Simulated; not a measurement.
The cell is a 4-atom cell of AgAsSe2 started from a crystallographic database; cell and atoms were relaxed with r2SCAN. Around Ag lie 6 Se at 2.83 Å; around As lie 6 Se at 2.73 Å; around Se lie 3 As at 2.73 Å and 3 Ag at 2.83 Å.

Space group R-3m:H (No. 166). a = 3.895 Å, b = 3.895 Å, c = 19.589 Å, α = 90.00°, β = 90.00°, γ = 120.00°

| atom | site | symmetry | x | y | z |
| --- | --- | --- | --- | --- | --- |
| Ag | 3b | -3m | 0.6667 | 0.3333 | 0.8333 |
| As | 3a | -3m | 0.0000 | 0.0000 | 0.0000 |
| Se | 6c | 3m | 0.3333 | 0.6667 | 0.9212 |

3 runs of a plane-wave code on this cell differ in the functional (and in the settings that go with it). Levels are in eV from each run's valence top; v1 is the last filled band, c1 the first empty one.

Run A, mean stress 0.0 GPa (compression positive):

| point | v5 | v3 | v1 | c1 | c2 | c3 |
| --- | --- | --- | --- | --- | --- | --- |
| Γ | -2.61 | -2.34 | -0.99 | 0.63 | 1.17 | 1.17 |
| T | -2.15 | -1.78 | -1.19 | 0.11 | 1.82 | 1.82 |
| H₂ | -3.69 | -2.33 | -0.76 | 0.86 | 2.99 | 3.38 |
| L | -3.44 | -2.70 | -2.17 | 0.19 | 3.21 | 3.90 |

Run B, mean stress +1.3 GPa (compression positive):

| point | v5 | v3 | v1 | c1 | c2 | c3 |
| --- | --- | --- | --- | --- | --- | --- |
| Γ | -2.42 | -2.17 | -0.89 | 0.43 | 1.11 | 1.11 |
| T | -1.99 | -1.65 | -1.22 | -0.09 | 1.76 | 1.76 |
| H₂ | -3.53 | -2.23 | -0.76 | 0.67 | 2.79 | 3.23 |
| L | -3.33 | -2.62 | -2.16 | 0.01 | 3.09 | 3.67 |

Run C, mean stress -4.9 GPa (compression positive):

| point | v5 | v3 | v1 | c1 | c2 | c3 |
| --- | --- | --- | --- | --- | --- | --- |
| Γ | -2.38 | -2.14 | -0.86 | 0.37 | 1.10 | 1.10 |
| T | -1.96 | -1.62 | -1.24 | -0.16 | 1.75 | 1.75 |
| H₂ | -3.53 | -2.23 | -0.77 | 0.60 | 2.75 | 3.21 |
| L | -3.34 | -2.63 | -2.16 | -0.07 | 3.08 | 3.63 |

Q: Match the runs to LDA, PBE, r2SCAN.

A: A is r2SCAN, B is PBE, C is LDA. In order of the gap: LDA none (overlap 0.16), PBE none (overlap 0.09), r2SCAN 0.11 eV. The stress vanishes for r2SCAN, which relaxed the cell.

(Simulation; spin polarisation is off.)

Spin-orbit coupling is left out.

Where bands overlap, v1 and c1 are numbered by the electron count and aren't everywhere filled or empty.

Overlapping bands make a metal at that level, for which these meshes are coarse; small forces, stresses and energy differences are uncertain. A small overlap in a semilocal functional can be an artefact that a hybrid or GW lifts.

Wall time of the runs with 4 atoms in the input: LDA single point, 14 s; PBE band structure, 18 s; r2SCAN single point, 36 s; PBE relaxation, 71 s; r2SCAN relaxation, 1.8 min. They ran on 2 threads (processor not recorded). Launch command: `dft run input.yaml --threads 2 --pin off --max-ram 2211MiB --backend cpu --events-out ev --progress --plain --runs-dir out`. The times give a sense of scale, and aren't a controlled comparison. The program was a development build.
